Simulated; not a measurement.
The system is Cr.

```
Cr
1.0
    -0.01743    1.81563    1.81066
     1.83101   -0.01704    1.81027
     1.85590    1.84013   -0.04193
Cr
1
Cartesian
  0.0000 0.0000 0.0000
```

This isn't the form of Cr at room conditions, which is bcc.

The cell isn't the ideal one: cell sheared at random, sigma 0.01, atoms nudged by 0.01 Å.

Base run:

| Quantity | Value |
| --- | --- |
| Program | unnamed code |
| Functional | PBE |
| Potentials or basis | built-in PAW |
| Cutoff | 420 eV (not typed: the program's choice for these potentials) |
| k mesh | 10 × 10 × 10 |
| Occupations | fermi-dirac, width 0.05 eV |
| Spin | collinear spin, ferromagnetic start |
| Starting moments | [1.5] μB |
| Fixed moment | 1.5 μB |

Its results: pressure 0.3 GPa; site moments Cr +1.35 μB.

Q: The run is repeated on the same cell with these changes: fixed moment from 1.5 μB to 3.8 μB; moments at the start from [1.5] to [3.8]. What comes out?

A: Pressure 61.4 GPa; site moments Cr +3.30 μB.

Caveats: the total moment is fixed, so each spin has its own Fermi level; the thresholds are loose for stress; the pressure on the cell as given is tens of GPa (some runs).

Of two timed runs behind this (PBE single point), the shorter took 5.1 s of wall time and the longer 5.2 s, on 2 threads of Arm Neoverse V2. Launch command: `dft run input.yaml --threads 2 --pin off --max-ram 5632MiB --backend cpu --events-out ev --progress --plain --runs-dir out`. The hosts were shared with other jobs. The program was a development build.
